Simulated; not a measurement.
# CoSb3: energies, forces and stress near the listed structure

A set of self-consistent runs on CoSb3 under further strains and shifts, distortions that keep the symmetry, to map its energy surface near the listed cell.

Computed with an electronic-structure code (DFT PBEsol, scalar-relativistic, plane waves, PAW, unless a step's input says otherwise).

### Step 1. Starting point

Symmetry: Im-3, No. 204, cubic system. Conventional cell: a = 9.035 Å, b = 9.035 Å, c = 9.035 Å, α = 90.00°, β = 90.00°, γ = 90.00°. Co (site symmetry -3) is surrounded by 6 Sb at 2.52 Å. Sb (site symmetry m) is surrounded by 2 Co at 2.52 Å and 2 Sb at 2.89 to 2.98 Å.

Structure file:

```cif
data_structure
_symmetry_space_group_name_H-M 'P 1'
_symmetry_Int_Tables_number 1
_cell_length_a 7.8243
_cell_length_b 7.8243
_cell_length_c 7.8243
_cell_angle_alpha 109.471
_cell_angle_beta 109.471
_cell_angle_gamma 109.471
_cell_volume 368.73
loop_
_atom_site_label
_atom_site_type_symbol
_atom_site_fract_x
_atom_site_fract_y
_atom_site_fract_z
_atom_site_occupancy
Co1 Co 0.50000 0.50000 0.50000 1
Co2 Co 0.00000 0.00000 0.50000 1
Co3 Co 0.50000 0.00000 0.00000 1
Co4 Co 0.00000 0.50000 0.00000 1
Sb1 Sb 0.49530 0.16020 0.33510 1
Sb2 Sb 0.82510 0.16020 0.66490 1
Sb3 Sb 0.50470 0.83980 0.66490 1
Sb4 Sb 0.17490 0.83980 0.33510 1
Sb5 Sb 0.33510 0.49530 0.16020 1
Sb6 Sb 0.66490 0.82510 0.16020 1
Sb7 Sb 0.66490 0.50470 0.83980 1
Sb8 Sb 0.33510 0.17490 0.83980 1
Sb9 Sb 0.16020 0.33510 0.49530 1
Sb10 Sb 0.16020 0.66490 0.82510 1
Sb11 Sb 0.83980 0.66490 0.50470 1
Sb12 Sb 0.83980 0.33510 0.17490 1
```

The structure comes from the Crystallography Open Database.

### Step 2. A distortion that keeps the symmetry

Against the listed cell: strain xx, yy, zz, yz, xz, xy = +3.5, +3.5, +3.5, +0.0, +0.0, +0.0 %; atoms moved by 0.03 Å root mean square, at most 0.03 Å.

The input, input.yaml:

```yaml
crystal:
  lattice:
    - [-4.674192392, 4.674192392, 4.674192392]
    - [4.674192392, -4.674192392, 4.674192392]
    - [4.674192392, 4.674192392, -4.674192392]
  atoms:
    - { symbol: Co, position: [0.5, 0.5, 0.5] }
    - { symbol: Co, position: [0.0, 0.0, 0.5] }
    - { symbol: Co, position: [0.5, 0.0, 0.0] }
    - { symbol: Co, position: [0.0, 0.5, 0.0] }
    - { symbol: Sb, position: [0.4908551617, 0.15642469, 0.3344304717] }
    - { symbol: Sb, position: [0.8219942184, 0.15642469, 0.6655695283] }
    - { symbol: Sb, position: [0.5091448383, 0.84357531, 0.6655695283] }
    - { symbol: Sb, position: [0.1780057816, 0.84357531, 0.3344304717] }
    - { symbol: Sb, position: [0.3344304717, 0.4908551617, 0.15642469] }
    - { symbol: Sb, position: [0.6655695283, 0.8219942184, 0.15642469] }
    - { symbol: Sb, position: [0.6655695283, 0.5091448383, 0.84357531] }
    - { symbol: Sb, position: [0.3344304717, 0.1780057816, 0.84357531] }
    - { symbol: Sb, position: [0.15642469, 0.3344304717, 0.4908551617] }
    - { symbol: Sb, position: [0.15642469, 0.6655695283, 0.8219942184] }
    - { symbol: Sb, position: [0.84357531, 0.6655695283, 0.5091448383] }
    - { symbol: Sb, position: [0.84357531, 0.3344304717, 0.1780057816] }
basis:
  ecutwfc: 420
kpoints:
  mp_grid: { grid: [6, 6, 6] }
hamiltonian:
  xc: pbesol
scf:
  occupations: { method: gaussian, width: 0.05 }
output:
  forces: true
  stress: true
  eigenvalues: true
```

Run with:

```sh
> dft run input.yaml --threads 4 --pin off --max-ram 11264MiB --backend cpu --events-out ev --progress --plain --runs-dir out
```

What it wrote, shortened:

```text
Warning: RAYON_NUM_THREADS=4 ignored (pool sized by the plan → 4); use --threads N
[...]
Pseudopotentials: kind: paw
Pseudopotential: Co, paw, valence charge 17, recommended cutoff 420 eV (normal), Co.paw
Pseudopotential: Sb, paw, valence charge 15, recommended cutoff 420 eV (normal), Sb.paw
Functional definition: PBEsol
[...]
Crystal: 16 atoms, lattice volume = 408.488 Å³
Basis set: ecut = 420 eV, 8007 PW (Γ), exchange–correlation on 120×120×120 points (8 copies of the dense FFT grid, shifted against one another)
Bands: 149, of which v1, the nominal top of the filled ones, is band 124 counted from 1 (123 counted from 0)
Symmetry: 24 space group operations
Space group: Im-3 (ITA 204), of the structure as read, at distance tolerance 7.4e-5 Å
k-points: 18 of 216
[...]
SCF iter   1: F=—  HF=-97271.167934 eV  |F-HF|=—  |Δ(HF+E_count)|=         —  Δρ=1.80e-2  dr2=1.01e0  ethr=1.77e-3  ⟨swp⟩=6.0  Hψ=9948  notcnv=0  defer=100
[...]
SCF iter  12: F=-97271.101308 eV  HF=-97271.101308 eV  |F-HF|=2.78e-9  |Δ(HF+E_count)|=   2.13e-8  Δρ=9.17e-7  dr2=3.13e-9  ethr=4.03e-11  ⟨swp⟩=8.9  Hψ=11263  notcnv=0
[...]
SCF converged after 12 iterations
Free energy (F): -97271.101308 eV
[...]
E sigma→0 (E₀):  -97271.101127 eV
Entropy (-TS):   -0.000362 eV (-0.023 meV/atom)
Fermi energy:    10.248357 eV
[...]
--- Forces (eV/Å), atoms counted from 1 ---
  atom   1  Co     0.00000000    -0.00000000    -0.00000000
  atom   2  Co     0.00000000    -0.00000000     0.00000000
  atom   3  Co     0.00000000    -0.00000000     0.00000000
  atom   4  Co     0.00000000    -0.00000000     0.00000000
  atom   5  Sb    -0.00000000    -0.05450704     0.34409910
  atom   6  Sb     0.00000000     0.05450704     0.34409910
  atom   7  Sb     0.00000000     0.05450704    -0.34409910
  atom   8  Sb    -0.00000000    -0.05450704    -0.34409910
[...]
--- Stress (GPa, compression-positive) ---
       -8.592321      -0.000000       0.000000
       -0.000000      -8.592321      -0.000000
       -0.000000      -0.000000      -8.592321
  P = ⅓ Tr σ = -8.5923 GPa (-85.923 kbar)
--- Band table (eV; the first three rows and the last of 18) ---
[...]
```

Run time: 25 s. Hardware: 4 threads of Arm Neoverse V1, shared host; peak memory 1.9 GiB.

### Step 3. A distortion that keeps the symmetry

What differs from the listed cell: strain xx, yy, zz, yz, xz, xy = +3.3, +3.3, +3.3, +0.0, +0.0, +0.0 %; atoms moved by 0.25 Å root mean square, at most 0.29 Å.

The input, input.yaml:

```yaml
crystal:
  lattice:
    - [-4.6657449475, 4.6657449475, 4.6657449475]
    - [4.6657449475, -4.6657449475, 4.6657449475]
    - [4.6657449475, 4.6657449475, -4.6657449475]
  atoms:
    - { symbol: Co, position: [0.5, 0.5, 0.5] }
    - { symbol: Co, position: [0.0, 0.0, 0.5] }
    - { symbol: Co, position: [0.5, 0.0, 0.0] }
    - { symbol: Co, position: [0.0, 0.5, 0.0] }
    - { symbol: Sb, position: [0.5213164222, 0.1916810544, 0.3296353678] }
    - { symbol: Sb, position: [0.8620456865, 0.1916810544, 0.6703646322] }
    - { symbol: Sb, position: [0.4786835778, 0.8083189456, 0.6703646322] }
    - { symbol: Sb, position: [0.1379543135, 0.8083189456, 0.3296353678] }
    - { symbol: Sb, position: [0.3296353678, 0.5213164222, 0.1916810544] }
    - { symbol: Sb, position: [0.6703646322, 0.8620456865, 0.1916810544] }
    - { symbol: Sb, position: [0.6703646322, 0.4786835778, 0.8083189456] }
    - { symbol: Sb, position: [0.3296353678, 0.1379543135, 0.8083189456] }
    - { symbol: Sb, position: [0.1916810544, 0.3296353678, 0.5213164222] }
    - { symbol: Sb, position: [0.1916810544, 0.6703646322, 0.8620456865] }
    - { symbol: Sb, position: [0.8083189456, 0.6703646322, 0.4786835778] }
    - { symbol: Sb, position: [0.8083189456, 0.3296353678, 0.1379543135] }
basis:
  ecutwfc: 420
kpoints:
  mp_grid: { grid: [6, 6, 6] }
hamiltonian:
  xc: pbesol
scf:
  occupations: { method: gaussian, width: 0.05 }
output:
  forces: true
  stress: true
  eigenvalues: true
```

Run with:

```sh
> dft run input.yaml --threads 4 --pin off --max-ram 11264MiB --backend cpu --events-out ev --progress --plain --runs-dir out
```

What it wrote, shortened:

```text
Warning: RAYON_NUM_THREADS=4 ignored (pool sized by the plan → 4); use --threads N
[...]
[... 4 set-up lines as earlier in the session ...]
[...]
Crystal: 16 atoms, lattice volume = 406.278 Å³
Basis set: ecut = 420 eV, 7935 PW (Γ), exchange–correlation on 120×120×120 points (8 copies of the dense FFT grid, shifted against one another)
Bands: 149, of which v1, the nominal top of the filled ones, is band 124 counted from 1 (123 counted from 0)
[... 2 set-up lines as earlier in the session ...]
k-points: 18 of 216
[...]
SCF converged after 8 iterations
Free energy (F): -97268.199499 eV
[...]
E sigma→0 (E₀):  -97268.196663 eV
Entropy (-TS):   -0.005673 eV (-0.355 meV/atom)
Fermi energy:    10.511763 eV
[...]
--- Forces (eV/Å), atoms counted from 1 ---
  atom   1  Co    -0.00000000    -0.00000000     0.00000000
  atom   2  Co     0.00000000    -0.00000000    -0.00000000
  atom   3  Co     0.00000000    -0.00000000    -0.00000000
  atom   4  Co     0.00000000     0.00000000     0.00000000
  atom   5  Sb    -0.00000000     0.28095294    -1.31245877
  atom   6  Sb     0.00000000    -0.28095294    -1.31245877
  atom   7  Sb     0.00000000    -0.28095294     1.31245877
  atom   8  Sb    -0.00000000     0.28095294     1.31245877
[...]
--- Stress (GPa, compression-positive) ---
       -3.821705      -0.000000      -0.000000
       -0.000000      -3.821705       0.000000
       -0.000000       0.000000      -3.821705
  P = ⅓ Tr σ = -3.8217 GPa (-38.217 kbar)
--- Band table (eV; the first three rows and the last of 18) ---
[...]
```

Run time: 20 s. Hardware: 4 threads of Arm Neoverse V1, shared host; peak memory 1.9 GiB.

### Step 4. Variant: ecutwfc 700 eV, occupations.method methfessel_paxton, occupations.width 0.005

Edit input.yaml of step 3 so:

```diff
@@ -23,3 +23,3 @@
 basis:
-  ecutwfc: 420
+  ecutwfc: "700 eV"
 kpoints:
@@ -29,6 +29,6 @@
 scf:
-  occupations: { method: gaussian, width: 0.05 }
+  occupations: { method: methfessel_paxton, width: 0.005 }
 output:
   forces: true
+  eigenvalues: true
   stress: true
-  eigenvalues: true
```

Run with:

```sh
> dft run input.yaml --threads 4 --pin off --max-ram 11264MiB --backend cpu --events-out ev --progress --plain --runs-dir out
```

What it wrote, shortened:

```text
Warning: RAYON_NUM_THREADS=4 ignored (pool sized by the plan → 4); use --threads N
[...]
[... 4 set-up lines as earlier in the session ...]
[...]
Crystal: 16 atoms, lattice volume = 406.278 Å³
Basis set: ecut = 700 eV, 17117 PW (Γ), exchange–correlation on 144×144×144 points (8 copies of the dense FFT grid, shifted against one another)
Bands: 149, of which v1, the nominal top of the filled ones, is band 124 counted from 1 (123 counted from 0)
[... 2 set-up lines as earlier in the session ...]
k-points: 18 of 216
[...]
Free energy (F): -97268.231532 eV
[...]
E sigma→0 (E₀):  -97268.231521 eV
Entropy (-TS):   -0.000042 eV (-0.003 meV/atom)
Fermi energy:    10.509241 eV
[...]
--- Forces (eV/Å), atoms counted from 1 ---
  atom   1  Co     0.00000000    -0.00000000     0.00000000
  atom   2  Co     0.00000000    -0.00000000     0.00000000
  atom   3  Co     0.00000000    -0.00000000    -0.00000000
  atom   4  Co     0.00000000    -0.00000000     0.00000000
  atom   5  Sb    -0.00000000     0.28109208    -1.31206221
  atom   6  Sb     0.00000000    -0.28109208    -1.31206221
  atom   7  Sb     0.00000000    -0.28109208     1.31206221
  atom   8  Sb    -0.00000000     0.28109208     1.31206221
[...]
--- Stress (GPa, compression-positive) ---
       -3.806602      -0.000000      -0.000000
       -0.000000      -3.806602       0.000000
       -0.000000      -0.000000      -3.806602
  P = ⅓ Tr σ = -3.8066 GPa (-38.066 kbar)
--- Band table (eV; the first three rows and the last of 18) ---
[...]
```

Wall time 48 s (4 threads of Arm Neoverse V1, shared host); peak memory 3.5 GiB.

```
    run     ending        energy change  pressure (GPa)  gap (eV)  force (eV/Å)  cycles  time
 step 3  converged                    0            -3.8      0.00          1.34       8  20 s
variant  converged  -2.2 meV/atom (σ→0)            -3.8      0.00          1.34      11  48 s
```

Changing the cutoff and smearing moves the energy by -2.2 meV/atom (σ→0 values). Cost: 11 SCF cycles against 8, 48 s against 20 s.

### Step 5. Summary of results

| step | case | energy (meV/atom) | pressure (GPa) | largest force (eV/Å) | gap on the mesh (eV) |
| --- | --- | --- | --- | --- | --- |
|  | listed cell, run earlier | 0 | -1.5 | 0.17 | 0.12 |
| 2 | a distortion that keeps the symmetry | +88.2 | -8.6 | 0.35 | 0.00 |
| 3 | a distortion that keeps the symmetry | +269.7 | -3.8 | 1.34 | 0.00 |

Energies are counted from the listed cell, with the smearing taken to zero. A gap of 0.00 means none on the mesh at this level.

What this shows: The listed cell carries -1.5 GPa and forces up to 0.17 eV/Å at this level, so it is not this functional's equilibrium. No comparable point lies below the listed cell. The costliest is step 3, at 270 meV/atom. Among the distorted cells of the listed formula and level the largest force, 1.34 eV/Å, comes in step 3, shared by 12 atoms. The distorted cells of the listed formula and level show no gap on the mesh. The runs treat Sb without spin-orbit coupling. Spin polarisation was off, so a magnetic state was not tested.
